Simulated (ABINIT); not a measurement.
## SnS2 in ABINIT: convergence with k mesh

Input of the first run (k mesh 1 × 1 × 1); the others differ in this setting and in those tied to it:

File run.abi:

```
# Pseudopotentials
pp_dirpath "./"
pseudos "Sn.LDA_PW-JTH_sp.xml, S.LDA_PW-JTH.xml"

# Structure
acell 3.6758468805 3.6758468804 12.33894862 Angstrom
rprim
     1.0000000000     0.0000000000     0.0000000000
    -0.5000000000     0.8660254038     0.0000000000
     0.0000000000     0.0000000000     1.0000000000
ntypat 2
znucl 50 16
natom 6
typat 1 1 2 2 2 2
xred
     0.6468630000     0.3232870000     0.1255640000
     0.3284990000     0.6617020000     0.6229340000
    -0.0110140000    -0.0169660000     0.5095440000
    -0.0059920000    -0.0179620000     0.0045970000
     0.3394310000     0.6660380000     0.2432130000
     0.6716550000     0.3393340000     0.7453850000
chkprim 0
chksymtnons 0
tolsym 1.0e-6

# Plane-wave basis
ecut 544.227725 eV
pawecutdg 40.0

# k points
kptopt 1
ngkpt 1 1 1
nshiftk 1
shiftk 0.0 0.0 0.0

# Exchange and correlation
ixc 7

# Bands and occupations
nband 20
occopt 7
tsmear 0.1 eV

# SCF cycle
nstep 100
tolvrs 1.0e-9

# Output
iomode 3
prtwf 0
prtden 0
prteig 0
prtebands 0
enunit 1
```

Potentials or basis: JTH PAW LDA v2.0 sp.

Run with:

```console
$ abinit run.abi > log 2>&1
```

The cell isn't the ideal one: atoms moved at random, drawn with an rms of 0.05 Å.

The cell comes from a database or a generator and needn't be the stable form of this composition.

Hardware: 1 thread of Intel(R) Xeon(R) 6975P-C (Granite Rapids) (shared host).

Task: The values tried are 1 × 1 × 1, 2 × 2 × 1, 3 × 3 × 1, 4 × 4 × 1, 4 × 4 × 2, 5 × 5 × 2, 6 × 6 × 2, 8 × 8 × 2, 9 × 9 × 3, loosest first. From which on does the largest force stay within 0.005 eV/Å of the tightest run that finished?

Result: From 5 × 5 × 2 on.

```csv
k mesh,"energy less the tightest run, at zero smearing (meV/atom)",pressure (GPa),largest force (eV/Å),gap on the mesh (eV),SCF cycles,CPU time (s),peak memory (GiB)
1 × 1 × 1,4392.80,28.44,1.100,1.178,38,6.3,0.12
2 × 2 × 1,592.10,3.46,1.003,1.070,19,8.8,0.12
3 × 3 × 1,118.47,-0.55,1.037,1.676,15,13,0.13
4 × 4 × 1,32.38,-1.34,1.056,1.164,22,28,0.14
4 × 4 × 2,26.66,-1.36,1.064,1.168,21,52,0.16
5 × 5 × 2,7.26,-1.59,1.066,1.357,28,100,0.18
6 × 6 × 2,2.22,-1.65,1.068,1.136,18,99,0.21
8 × 8 × 2,0.21,-1.67,1.069,1.135,22,210,0.28
9 × 9 × 3,0.00,-1.68,1.069,1.206,21,370,0.42
```

Against the tightest run, the energy stays within 1 meV/atom from 8 × 8 × 2 on; the pressure stays within 0.1 GPa from 5 × 5 × 2 on. Not settled before the last step: the gap on the mesh (to 0.01 eV). Meshes of other sizes hit other points, so gaps and Fermi surfaces needn't settle smoothly. The tightest run that finished is the yardstick and may itself not be fully converged.

Caveat, for the tightest run too: spin-orbit coupling is left out, which moves the levels of the heavy elements; this set keeps more shells in the core, which shifts pressures and gaps; an odd mesh through Γ misses points on the zone boundary, where band edges often lie.
